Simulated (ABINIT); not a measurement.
# SiC (Moissanite 3C) (F-43m) in ABINIT: a series of runs, part 2 of 2

ABINIT 10.8.3 (patched build).

**4. Relaxation of cell and atoms, PBEsol**

File run.abi:

```
pp_dirpath "./"
pseudos "Si.upf, C.upf"

acell 3.0815713524 3.0815713524 3.0815713524 Angstrom
rprim
     0.0000000000     0.7071067812     0.7071067812
     0.7071067812     0.0000000000     0.7071067812
     0.7071067812     0.7071067812     0.0000000000
ntypat 2
znucl 14 6
natom 2
typat 1 2
chkprim 0
chksymtnons 0
tolsym 1.0e-6
xred
            0.0            0.0            0.0
            3/4            3/4            3/4

ecut 41.0
ecutsm 0.5

kptopt 1
ngkpt 8 8 8
nshiftk 1
shiftk 0.0 0.0 0.0

ixc -116133

nband 8
occopt 3
tsmear 0.05 eV

nstep 80
tolvrs 1.0e-12

iomode 3
prteig 0
prtebands 0
prtwf 0
prtden 0

ionmov 2
optcell 2
ntime 50
tolmxf 2.0e-5
dilatmx 1.08
```

Potentials or basis: PseudoDojo NC SR PBEsol v0.4.1 standard.

Command:

```console
> abinit run.abi > log 2>&1
```

run.abo:

```text
.Version 10.8.3 of ABINIT
 Symmetries : space group F-4 3 m (#216); Bravais cF (face-center cubic)
================================================================================
 Values of the parameters that define the memory need of the present run
     intxc =       0    ionmov =       2      iscf =       7    lmnmax =       6
     lnmax =       6     mgfft =      40  mpssoang =       3    mqgrid =    3001
     natom =       2  nloc_mem =       1    nspden =       1   nspinor =       1
    nsppol =       1      nsym =      24    n1xccc =    2501    ntypat =       2
    occopt =       3   xclevel =       2
       mpw =        2221          nfft =       64000          nkpt =          29
================================================================================
================================================================================

--------------------------------------------------------------------------------
------------- Echo of variables that govern the present computation ------------
--------------------------------------------------------------------------------
 -outvars: echo values of preprocessed input variables --------
            acell      5.8233258935E+00  5.8233258935E+00  5.8233258935E+00 Bohr
              amu      2.80855000E+01  1.20110000E+01
          chkprim           0
      chksymtnons           0
          dilatmx      1.08000000E+00
             ecut      4.10000000E+01 Hartree
           ecutsm      5.00000000E-01 Hartree
           ionmov           2
              ixc     -116133
         kptrlatt        8    0    0      0    8    0      0    0    8
          kptrlen      4.65866071E+01
            natom           2
            nband           8
            ngfft          40      40      40
             nkpt          29
            nstep          80
             nsym          24
            ntime          50
           ntypat           2
           occopt           3
          optcell           2
           prtden           0
        prtebands           0
           prteig           0
            prtwf           0
            rprim      0.0000000000E+00  7.0710678120E-01  7.0710678120E-01
                       7.0710678120E-01  0.0000000000E+00  7.0710678120E-01
                       7.0710678120E-01  7.0710678120E-01  0.0000000000E+00
          spgroup         216
           tolmxf      2.00000000E-05
           tolsym      1.00000000E-06
           tolvrs      1.00000000E-12
           tsmear      1.83746611E-03 Hartree
            typat      1  2
           xangst      0.0000000000E+00  0.0000000000E+00  0.0000000000E+00
                       3.2685000001E+00  3.2685000001E+00  3.2685000001E+00
            xcart      0.0000000000E+00  0.0000000000E+00  0.0000000000E+00
                       6.1765698426E+00  6.1765698426E+00  6.1765698426E+00
             xred      0.0000000000E+00  0.0000000000E+00  0.0000000000E+00
                       7.5000000000E-01  7.5000000000E-01  7.5000000000E-01
            znucl       14.00000    6.00000

================================================================================

 chkinp: Checking input parameters for consistency.

================================================================================
== DATASET  1 ==================================================================

--- !DatasetInfo
iteration_state: {dtset: 1, }
dimensions: {natom: 2, nkpt: 29, mband: 8, nsppol: 1, nspinor: 1, nspden: 1, mpw: 2221, }
cutoff_energies: {ecut:  41.0, pawecutdg:  -1.0, }
electrons: {nelect:   8.00000000E+00, charge:   0.00000000E+00, occopt:   3.00000000E+00, tsmear:   1.83746611E-03, }
meta: {optdriver: 0, ionmov: 2, optcell: 2, iscf: 7, paral_kgb: 0, }
...

 Real(R)+Recip(G) space primitive vectors, cartesian coordinates (Bohr,Bohr^-1):
[... 217 lines left out ...]
 Total energy (etotal) [Ha]= -1.02560532465420E+01

 Difference of energy with previous step (new-old):
           Absolute (Ha)=-3.87355E-08
           Relative     =-3.77684E-09

--- Iteration: ( 3/50) Internal Cycle: (1/1)
--------------------------------------------------------------------------------

---SELF-CONSISTENT-FIELD CONVERGENCE--------------------------------------------
[... 72 lines left out ...]
 Real space primitive translations (rprimd) [bohr]
  0.00000000000000E+00  4.11731673807999E+00  4.11731673807999E+00
  4.11731673807999E+00  0.00000000000000E+00  4.11731673807999E+00
  4.11731673807999E+00  4.11731673807999E+00  0.00000000000000E+00
 Unitary Cell Volume (ucvol) [Bohr^3]=  1.39595953375944E+02
 Angles (23,13,12)= [degrees]
  6.00000000000000E+01  6.00000000000000E+01  6.00000000000000E+01
 Lengths [Bohr]
  5.82276517157848E+00  5.82276517157848E+00  5.82276517157848E+00
 Stress tensor in cartesian coordinates (strten) [Ha/bohr^3]
  4.35575269429334E-10  0.00000000000000E+00  0.00000000000000E+00
  0.00000000000000E+00  4.35575267694610E-10  0.00000000000000E+00
  0.00000000000000E+00  0.00000000000000E+00  4.35575268561972E-10
 Total energy (etotal) [Ha]= -1.02560532512064E+01

 Difference of energy with previous step (new-old):
           Absolute (Ha)=-4.66438E-09
           Relative     =-4.54793E-10

 At Broyd/MD step   3, gradients are converged :
  max grad (force/stress) = 4.3558E-08 < tolmxf= 2.0000E-05 ha/bohr (free atoms)

================================================================================

 ----iterations are completed or convergence reached----

 Mean square residual over all n,k,spin=   33.206E-12; max=  73.814E-10
 reduced coordinates (array xred) for    2 atoms
       0.000000000000      0.000000000000      0.000000000000
       0.750000000000      0.750000000000      0.750000000000
 rms dE/dt=  0.0000E+00; max dE/dt=  0.0000E+00; dE/dt below (all hartree)
    1       0.000000000000      0.000000000000      0.000000000000
    2       0.000000000000      0.000000000000      0.000000000000

 cartesian coordinates (angstrom) at end:
    1      0.00000000000000     0.00000000000000     0.00000000000000
    2      3.26818527957494     3.26818527957494     3.26818527957494

 cartesian forces (hartree/bohr) at end:
    1     -0.00000000000000    -0.00000000000000    -0.00000000000000
    2     -0.00000000000000    -0.00000000000000    -0.00000000000000
 frms,max,avg= 0.0000000E+00 0.0000000E+00   0.000E+00  0.000E+00  0.000E+00 h/b

 cartesian forces (eV/Angstrom) at end:
    1     -0.00000000000000    -0.00000000000000    -0.00000000000000
    2     -0.00000000000000    -0.00000000000000    -0.00000000000000
 frms,max,avg= 0.0000000E+00 0.0000000E+00   0.000E+00  0.000E+00  0.000E+00 e/A
 length scales=  5.822765171578  5.822765171578  5.822765171578 bohr
              =  3.081274631149  3.081274631149  3.081274631149 angstroms
 Fermi (or HOMO) energy (hartree) =   0.28253   Average Vxc (hartree)=  -0.42016
 Eigenvalues (hartree) for nkpt=  29  k points:
 kpt#   1, nband=  8, wtk=  0.00195, kpt=  0.0000  0.0000  0.0000 (reduced coord)
  -0.30775    0.25955    0.25955    0.25955    0.48657    0.52553    0.52553    0.52553
      occupation numbers for kpt#   1
   2.00000    1.99999    1.99999    1.99999    0.00000    0.00000    0.00000    0.00000
 prteigrs : prtvol=0 or 1, do not print more k-points.

--- !EnergyTerms
iteration_state     : {dtset: 1, itime: 3, icycle: 1, }
comment             : Components of total free energy in Hartree
kinetic             :  5.86995370910135E+00
hartree             :  1.14618908526250E+00
xc                  : -3.75360424521507E+00
Ewald energy        : -1.04666186972127E+01
psp_core            :  6.99950319231972E-01
local_psp           : -4.05124946489639E+00
non_local_psp       :  2.99326045289832E-01
internal            : -1.02560532484385E+01
'-kT*entropy'       : -2.76791560994681E-09
total_energy        : -1.02560532512064E+01
total_energy_eV     : -2.79081426377926E+02
band_energy         :  3.36098636225650E-01
...

 Cartesian components of stress tensor (hartree/bohr^3)
  sigma(1 1)=  4.35575269E-10  sigma(3 2)=  0.00000000E+00
  sigma(2 2)=  4.35575268E-10  sigma(3 1)=  0.00000000E+00
  sigma(3 3)=  4.35575269E-10  sigma(2 1)=  0.00000000E+00

-Cartesian components of stress tensor (GPa)         [Pressure= -1.2815E-05 GPa]
- sigma(1 1)=  1.28150669E-05  sigma(3 2)=  0.00000000E+00
- sigma(2 2)=  1.28150668E-05  sigma(3 1)=  0.00000000E+00
- sigma(3 3)=  1.28150668E-05  sigma(2 1)=  0.00000000E+00

== END DATASET(S) ==============================================================
================================================================================

 -outvars: echo values of variables after computation  --------
            acell      5.8227651716E+00  5.8227651716E+00  5.8227651716E+00 Bohr
           etotal     -1.0256053251E+01
            fcart     -0.0000000000E+00 -0.0000000000E+00 -0.0000000000E+00
                      -0.0000000000E+00 -0.0000000000E+00 -0.0000000000E+00
            rprim      0.0000000000E+00  7.0710678119E-01  7.0710678119E-01
                       7.0710678119E-01  0.0000000000E+00  7.0710678119E-01
                       7.0710678119E-01  7.0710678119E-01  0.0000000000E+00
           strten      4.3557526943E-10  4.3557526769E-10  4.3557526856E-10
                       0.0000000000E+00  0.0000000000E+00  0.0000000000E+00
           xangst      0.0000000000E+00  0.0000000000E+00  0.0000000000E+00
                       3.2681852796E+00  3.2681852796E+00  3.2681852796E+00
             xred      0.0000000000E+00  0.0000000000E+00  0.0000000000E+00
                       7.5000000000E-01  7.5000000000E-01  7.5000000000E-01
 Calculation completed.
```

Results:

```
Free energy                            : -279.0814 eV
Relaxed volume                         : 10.34 Å³/atom
Relaxed cell                           : a = 3.081 Å, b = 3.081 Å, c = 3.081 Å, α = 60.00°, β = 60.00°, γ = 60.00°
Space group after relaxing (to 0.05 Å) : F-43m (No. 216)
Energy gained by relaxing              : 0.0 meV/atom
Ionic steps                            : 3
Pressure after relaxing                : 0.0 GPa
Band gap on the k mesh                 : 1.24 eV, indirect (least direct gap 4.46 eV)
```

Final structure:
```
Si C
1.0
     0.00000    2.17879    2.17879
     2.17879    0.00000    2.17879
     2.17879    2.17879    0.00000
Si C
1 1
Direct
  0.00000 0.00000 0.00000
  0.75000 0.75000 0.75000
```

**5. Single point, PBEsol (cell relaxed)**

File run.abi:

```
# Pseudopotentials
pp_dirpath "./"
pseudos "Si.upf, C.upf"

# Structure
acell 5.8227651773 5.8227651773 5.8227651773
rprim
     0.0000000000     0.7071067812     0.7071067812
     0.7071067812     0.0000000000     0.7071067812
     0.7071067812     0.7071067812     0.0000000000
ntypat 2
znucl 14 6
natom 2
typat 1 2
xcart
     0.0000000000     0.0000000000     0.0000000000
     6.1759751132     6.1759751132     6.1759751132
chkprim 0
chksymtnons 0
tolsym 1.0e-6

# Plane-wave basis
ecut 1115.666836 eV

# k points
kptopt 1
ngkpt 8 8 8
nshiftk 1
shiftk 0.0 0.0 0.0

# Exchange and correlation
ixc -116133

# Bands and occupations
nband 8
occopt 3
tsmear 0.05 eV

# SCF cycle
nstep 100
tolvrs 1.0e-10

# Output
iomode 3
prtwf 0
prtden 0
prteig 0
prtebands 0
enunit 1
```

Command:

```console
> abinit run.abi > log 2>&1
```

The run converged. Its results:

```yaml
Free_energy: -279.0815 eV
Pressure: -0.1 GPa
Band_gap_on_the_k_mesh: 1.24 eV, indirect (least direct gap 4.46 eV)
Valence_electrons_inside_the_program's_atomic_spheres: Si 1.92; C 4.20
```

Levels at points of the mesh, in eV from the valence-band top:
```tsv
k point	band 1	band 2	band 3	band 4	band 5	band 6	band 7	band 8
(0.00, 0.00, 0.00)	-15.44	0.00	0.00	0.00	6.18	7.24	7.24	7.24
(0.50, 0.00, 0.00)	-11.83	-8.61	-1.06	-1.06	5.37	7.14	7.14	9.92
(0.50, 0.50, 0.00)	-10.37	-7.85	-3.22	-3.22	1.24	4.20	13.92	13.92
```

**6. Single point, PBEsol**

Changes to run.abi since step 5:

```diff
@@ -5,3 +5,3 @@
 # Structure
-acell 5.8227651773 5.8227651773 5.8227651773
+acell 3.0815713524 3.0815713524 3.0815713524 Angstrom
 rprim
@@ -14,11 +14,8 @@
 typat 1 2
-xcart
+xred
      0.0000000000     0.0000000000     0.0000000000
-     6.1759751132     6.1759751132     6.1759751132
-chkprim 0
-chksymtnons 0
-tolsym 1.0e-6
+     0.7500000000     0.7500000000     0.7500000000
 
 # Plane-wave basis
-ecut 1115.666836 eV
+ecut 1006.821291 eV
```

Potentials or basis: PseudoDojo NC SR PBEsol v0.4.1 standard.

Command:

```console
> abinit run.abi > log 2>&1
```

It converged, with:

```yaml
Free_energy: -279.0780 eV
Pressure: -0.4 GPa
Band_gap_on_the_k_mesh: 1.24 eV, indirect (least direct gap 4.46 eV)
Valence_electrons_inside_the_program's_atomic_spheres: Si 1.93; C 4.21
```

Levels at points of the mesh, in eV from the valence-band top:
| k point | band 1 | band 2 | band 3 | band 4 | band 5 | band 6 | band 7 | band 8 |
| --- | --- | --- | --- | --- | --- | --- | --- | --- |
| (0.00, 0.00, 0.00) | -15.44 | 0.00 | 0.00 | 0.00 | 6.17 | 7.24 | 7.24 | 7.24 |
| (0.50, 0.00, 0.00) | -11.83 | -8.61 | -1.06 | -1.06 | 5.36 | 7.14 | 7.14 | 9.92 |
| (0.50, 0.50, 0.00) | -10.37 | -7.85 | -3.22 | -3.22 | 1.24 | 4.20 | 13.92 | 13.92 |

**7. Summary**

| task | level | potentials or basis | cell | cutoff (eV) | cell freedom (optcell) | optimiser (ionmov) | cutoff smearing ecutsm (Ha) | force stop (Ha/bohr) | gap on the mesh (eV) | pressure (GPa) |
| --- | --- | --- | --- | --- | --- | --- | --- | --- | --- | --- |
| single point | PBE | PseudoDojo NC SR PBE v0.4.1 standard | as given | 844 | - | - | - | - | 1.36 | - |
| single point | PBEsol | PseudoDojo NC SR PBEsol v0.4.1 standard | as given | 1007 | - | - | - | - | 1.24 | -0.4 |
| relaxation of cell and atoms | PBEsol | PseudoDojo NC SR PBEsol v0.4.1 standard | relaxed | 1116 | 2 | 2 | 0.5 | 2e-05 | 1.24 | 0.0 |
| single point | PBEsol | PseudoDojo NC SR PBEsol v0.4.1 standard | cell relaxed | 1116 | - | - | - | - | 1.24 | -0.1 |

Alike in all rows: no spin polarisation; k mesh 8 × 8 × 8; smearing fermi-dirac 0.05 eV.

Absolute energies hang on the potentials; compare differences alone.

**8. Comparison with measurements**

Step 3. Against the measured gap of SiC, 2.4 eV (indirect; quoted in “Insight into the structural, elastic and electronic properties of a new orthorhombic 6O-SiC polytype”, 2020, pmc:7200658), the calculated 1.24 eV is off by -1.16 eV. The value is that of PBEsol on a finite k mesh, which can miss the band edges, without temperature or zero-point motion. Semilocal functionals fall short of measured gaps as a rule.

Step 6. A measured gap of SiC is 2.4 eV (indirect; quoted in “Insight into the structural, elastic and electronic properties of a new orthorhombic 6O-SiC polytype”, 2020, pmc:7200658); the calculated 1.24 eV misses it by -1.16 eV. The value is that of PBEsol on a finite k mesh, which can miss the band edges, without temperature or zero-point motion. Semilocal functionals fall short of measured gaps as a rule.
